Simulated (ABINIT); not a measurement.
# CuO (P1) in ABINIT: convergence with nband

Aim: find how far nband must go before the results for CuO settle, at PBE. This setting moves, with any that are tied to it; all else stays.

Program: ABINIT 10.8.3 (patched build). These are calculated values, not measurements. Logs are shortened: lines on timing, memory, paths and dates and some standing lists are left out, and cuts for length are marked. The log counts tension as positive stress, the text compression.

### Step 1. The cell of the first run

The typed cell holds 4 atoms: a = 2.988 Å, b = 2.816 Å, c = 5.493 Å, α = 74.89°, β = 74.25°, γ = 66.24°.

The cell comes from a database or a generator and needn't be the stable form of this composition.

The cell isn't the ideal one: all atoms moved at random.

### Step 2. With nband 26

run.abi

```
# Pseudopotentials
pp_dirpath "./"
pseudos "Cu.upf, O.upf"

# Structure
acell 3*1.0 Angstrom
rprim
     0.1896038200    -2.1722883700    -2.0431441000
    -2.0197235200     0.1062952100    -1.9598354900
     2.3832003700     2.2858393900    -4.3894430400
ntypat 2
znucl 29 8
natom 4
typat 1 1 2 2
xred
     0.4562322400     0.5306856300     0.4854117400
     0.9742842800     0.9858673900     0.0243612000
     0.8016626700     0.7447211200     0.7392802400
     0.2678208100     0.2387258700     0.2509468100
chkprim 0
chksymtnons 0
tolsym 1.0e-6

# Plane-wave basis
ecut 46.0

# k points
kptopt 1
ngkpt 6 6 3
nshiftk 1
shiftk 0.0 0.0 0.0

# Exchange and correlation
ixc 11

# Bands and occupations
nband 26
occopt 3
tsmear 0.05 eV

# SCF cycle
nstep 100
tolvrs 1.0e-10

# Output
iomode 3
prtwf 0
prtden 0
prteig 0
prtebands 0
enunit 1
prtvol 2
```

Potentials or basis: PseudoDojo NC SR PBE v0.4.1 standard.

Command:

```bash
$ mpirun --bind-to none -np 4 abinit run.abi > log 2>&1
```

Run time: 100 s. Hardware: 4 MPI ranks of Arm Neoverse V1, shared host; peak memory 0.36 GiB.

Results (log left out):

* Free energy: -11215.9531 eV
* Pressure: -3.8 GPa
* Largest force: 1.607 eV/Å
* Band gap on the k mesh: none (metal or under the smearing width)
* Valence electrons inside the program's atomic spheres: Cu 17.22, 17.21; O 6.00, 6.16

### Step 3. With nband 27

Changes to run.abi since step 2:

```diff
@@ -36,3 +36,3 @@
 # Bands and occupations
-nband 26
+nband 27
 occopt 3
```

Potentials or basis: PseudoDojo NC SR PBE v0.4.1 standard.

Command:

```bash
$ mpirun --bind-to none -np 4 abinit run.abi > log 2>&1
```

Run time: 99 s. Hardware: 4 MPI ranks of Arm Neoverse V1, shared host; peak memory 0.36 GiB.

It converged, with:

* Free energy: -11215.9531 eV
* Pressure: -3.8 GPa
* Largest force: 1.607 eV/Å
* Band gap on the k mesh: none (metal or under the smearing width)
* Valence electrons inside the program's atomic spheres: Cu 17.22, 17.21; O 6.00, 6.16

### Step 4. With nband 28

Changes to run.abi since step 3:

```diff
@@ -36,3 +36,3 @@
 # Bands and occupations
-nband 27
+nband 28
 occopt 3
```

Command:

```bash
$ mpirun --bind-to none -np 4 abinit run.abi > log 2>&1
```

Run time: 98 s. Hardware: 4 MPI ranks of Arm Neoverse V1, shared host; peak memory 0.4 GiB.

Results (log left out):

```yaml
Free_energy: -11215.9531 eV
Pressure: -3.8 GPa
Largest_force: 1.607 eV/Å
Band_gap_on_the_k_mesh: none (metal or under the smearing width)
Valence_electrons_inside_the_program's_atomic_spheres: Cu 17.22, 17.21; O 6.00, 6.16
```

### Step 5. With nband 30

Changes to run.abi since step 4:

```diff
@@ -36,3 +36,3 @@
 # Bands and occupations
-nband 28
+nband 30
 occopt 3
```

Command:

```bash
$ mpirun --bind-to none -np 4 abinit run.abi > log 2>&1
```

Run time: 1.8 min. Hardware: 4 MPI ranks of Arm Neoverse V1, shared host; peak memory 0.4 GiB.

The run converged. Its results:

- Free energy: -11215.9531 eV
- Pressure: -3.8 GPa
- Largest force: 1.607 eV/Å
- Band gap on the k mesh: none (metal or under the smearing width)
- Valence electrons inside the program's atomic spheres: Cu 17.22, 17.21; O 6.00, 6.16

### Step 6. With nband 34

Changes to run.abi since step 5:

```diff
@@ -36,3 +36,3 @@
 # Bands and occupations
-nband 30
+nband 34
 occopt 3
```

Potentials or basis: PseudoDojo NC SR PBE v0.4.1 standard.

Command:

```bash
$ mpirun --bind-to none -np 4 abinit run.abi > log 2>&1
```

Wall time 1.8 min (4 MPI ranks of Arm Neoverse V1, shared host); peak memory 0.4 GiB.

It converged, with:

| Property | Result |
| --- | --- |
| Free energy | -11215.9531 eV |
| Pressure | -3.8 GPa |
| Largest force | 1.607 eV/Å |
| Band gap on the k mesh | none (metal or under the smearing width) |
| Valence electrons inside the program's atomic spheres | Cu 17.22, 17.21; O 6.00, 6.16 |

### Step 7. With nband 40

Changes to run.abi since step 6:

```diff
@@ -36,3 +36,3 @@
 # Bands and occupations
-nband 34
+nband 40
 occopt 3
```

Potentials or basis: PseudoDojo NC SR PBE v0.4.1 standard.

Command:

```bash
$ mpirun --bind-to none -np 4 abinit run.abi > log 2>&1
```

run.abo:

```text
.Version 10.8.3 of ABINIT
 Symmetries : space group P1 (#  1); Bravais aP (primitive triclinic)
================================================================================
 Values of the parameters that define the memory need of the present run
     intxc =       0    ionmov =       0      iscf =       7    lmnmax =       6
     lnmax =       6     mgfft =      64  mpssoang =       3    mqgrid =    3005
     natom =       4  nloc_mem =       1    nspden =       1   nspinor =       1
    nsppol =       1      nsym =       1    n1xccc =    2501    ntypat =       2
    occopt =       3   xclevel =       2
       mpw =        4063          nfft =       82944          nkpt =          56
================================================================================
================================================================================

--------------------------------------------------------------------------------
------------- Echo of variables that govern the present computation ------------
--------------------------------------------------------------------------------
 -outvars: echo values of preprocessed input variables --------
            acell      1.8897261259E+00  1.8897261259E+00  1.8897261259E+00 Bohr
              amu      6.35460000E+01  1.59994000E+01
          chkprim           0
      chksymtnons           0
             ecut      4.60000000E+01 Hartree
           enunit           1
              ixc          11
         kptrlatt        6    0    0      0    6    0      0    0    3
          kptrlen      3.11402121E+01
            natom           4
            nband          40
            ngfft          36      36      64
             nkpt          56
            nstep         100
             nsym           1
           ntypat           2
           occopt           3
           prtden           0
[... 853 lines left out ...]
)     Maximum=    4.4526E+00  at reduced coord.    0.0556    0.9444    0.0469
)Next maximum=    4.4422E+00  at reduced coord.    0.0000    0.8889    0.0156
)     Minimum=    8.1754E-03  at reduced coord.    0.3889    0.3611    0.8594
)Next minimum=    8.1787E-03  at reduced coord.    0.3889    0.3889    0.8594
   Integrated=    5.0000E+01

--- !EnergyTerms
iteration_state     : {dtset: 1, }
comment             : Components of total free energy in Hartree
kinetic             :  1.96458071421309E+02
hartree             :  1.32762567176509E+02
xc                  : -5.48963371079877E+01
Ewald energy        : -2.51864507163744E+02
psp_core            :  1.02898908799234E+01
local_psp           : -3.72759671083722E+02
non_local_psp       : -7.21676162943889E+01
internal            : -4.12177602172101E+02
'-kT*entropy'       : -1.07010114648485E-03
total_energy        : -4.12178672273247E+02
total_energy_eV     : -1.12159530535830E+04
band_energy         : -4.03749100848994E+01
...

 Cartesian components of stress tensor (hartree/bohr^3)
  sigma(1 1)=  1.55778726E-04  sigma(3 2)= -5.88880366E-05
  sigma(2 2)=  1.05685030E-04  sigma(3 1)= -2.60281929E-04
  sigma(3 3)=  1.22667305E-04  sigma(2 1)= -4.43369945E-05

-Cartesian components of stress tensor (GPa)         [Pressure= -3.7672E+00 GPa]
- sigma(1 1)=  4.58316835E+00  sigma(3 2)= -1.73254585E+00
- sigma(2 2)=  3.10936092E+00  sigma(3 1)= -7.65775874E+00
- sigma(3 3)=  3.60899671E+00  sigma(2 1)= -1.30443942E+00

== END DATASET(S) ==============================================================
================================================================================

 -outvars: echo values of variables after computation  --------
            acell      1.8897261259E+00  1.8897261259E+00  1.8897261259E+00 Bohr
           etotal     -4.1217867227E+02
            fcart      2.0403610657E-02  2.3041979678E-03 -2.3549982715E-02
                      -1.5942634814E-02 -1.8328868373E-02  1.2522948733E-02
                       2.1427743967E-03  9.4371727279E-03 -1.8238897189E-04
                      -6.6037502394E-03  6.5874976777E-03  1.1209422954E-02
            rprim      1.8960382000E-01 -2.1722883700E+00 -2.0431441000E+00
                      -2.0197235200E+00  1.0629521000E-01 -1.9598354900E+00
                       2.3832003700E+00  2.2858393900E+00 -4.3894430400E+00
           strten      1.5577872599E-04  1.0568502968E-04  1.2266730474E-04
                      -5.8888036565E-05 -2.6028192913E-04 -4.4336994548E-05
           xangst      1.7149856524E-01  1.7491462717E-01 -4.1028919248E+00
                      -1.7483939131E+00 -1.9559476387E+00 -4.0296731775E+00
                       4.0972048418E-01  2.7593685978E-02 -6.3424717396E+00
                       1.6667612462E-01  1.7215488770E-02 -2.1165766688E+00
             xred      4.5623224000E-01  5.3068563000E-01  4.8541174000E-01
                       9.7428428000E-01  9.8586739000E-01  2.4361200000E-02
                       8.0166267000E-01  7.4472112000E-01  7.3928024000E-01
                       2.6782081000E-01  2.3872587000E-01  2.5094681000E-01
 Calculation completed.
```

Wall time 2.3 min (4 MPI ranks of Arm Neoverse V1, shared host); peak memory 0.44 GiB.

What came out:

```
Free energy                                           : -11215.9531 eV
Pressure                                              : -3.8 GPa
Largest force                                         : 1.607 eV/Å
Band gap on the k mesh                                : none (metal or under the smearing width)
Valence electrons inside the program's atomic spheres : Cu 17.22, 17.21; O 6.00, 6.16
```

### Step 8. Summary

```tsv
nband	energy less the tightest run, at zero smearing (meV/atom)	SCF cycles	CPU time (s)
26	0.00	22	400
27	0.00	21	400
28	0.00	20	390
30	0.00	20	430
34	0.00	17	430
40	0.00	18	550
```

Against the tightest run, the energy stays within 1 meV/atom from 26 on. The tightest run that finished is the yardstick and may itself not be fully converged.

Caveats: all runs use coarse meshes; the run has no spin polarisation; semilocal functionals often make such compounds metallic where correlation or magnetic order opens a gap, which also shifts bond lengths; forces of over 1 eV/Å show positions far from the minimum, so gaps and moduli don't describe the material at rest.
